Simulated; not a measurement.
**MgCl₂: course of a relaxation**

Theory: DFT PBE, scalar-relativistic, plane waves, PAW. Run with 420 eV cutoff, 9×9×4 k-mesh, Gaussian smearing of 0.02 eV, no spin polarisation.

What was changed: biaxial strain in the a-b plane, c and atoms relaxed: -6.0 %.

Input:

```yaml
crystal:
  lattice:
    - [3.4543611342, 0.0, 0.0]
    - [-1.7271805671, 2.991564496, 0.0]
    - [0.0, 0.0, 7.0446320183]
  atoms:
    - { symbol: Mg, position: [0.0, 0.0, 0.0] }
    - { symbol: Cl, position: [0.3333333333, 0.6666666667, 0.2047316841] }
    - { symbol: Cl, position: [0.6666666667, 0.3333333333, 0.7952683159] }
basis:
  ecutwfc: 420
kpoints:
  mp_grid: { grid: [9, 9, 4] }
hamiltonian:
  xc: pbe
scf:
  occupations: { method: gaussian, width: 0.02 }
output:
  forces: true
  stress: true
  eigenvalues: true
relax:
  adjacent_minimum: "off"
  f_tol: 0.008
  max_steps: 40
  cell: { stress_tol: 0.015, fix: [a, b, gamma] }
```

F is the free energy. Steps run on the plane waves of an earlier cell, but the last one, and at times one on the way, on a freshly chosen basis, so a repeated geometry can differ a little in energy. The held parts of the cell keep their stress, so P needn't end at zero.

Steps:

```csv
step,F − F(1) (eV),largest force component (eV/Å),V (Å³/atom),P (GPa)
1,0.0000,0.078,24.266,3.92
2,-0.0008,0.007,24.267,3.64
3,-0.0008,0.000,24.268,3.62
4,-0.0008,0.000,24.268,3.62
```

Relaxed structure:

```yaml
crystal:
  lattice:
    - [3.45436, 0.00000, 0.00000]
    - [-1.72718, 2.99156, 0.00000]
    - [0.00000, 0.00000, 7.04509]
  atoms:
    - { symbol: Mg, position: [0.00000, 0.00000, 0.00000] }
    - { symbol: Cl, position: [0.33333, 0.66667, 0.20612] }
    - { symbol: Cl, position: [0.66667, 0.33333, 0.79388] }
```

The structure is trigonal, space group P-3m1 (No. 164). The conventional cell has a = 3.454 Å, b = 3.454 Å, c = 7.045 Å, α = 90.00°, β = 90.00°, γ = 120.00°. Mg (site symmetry -3m) is surrounded by 6 Cl at 2.47 Å. Cl (site symmetry 3m) is surrounded by 3 Mg at 2.47 Å.

The run converged. The run took of the order of 7 core-seconds.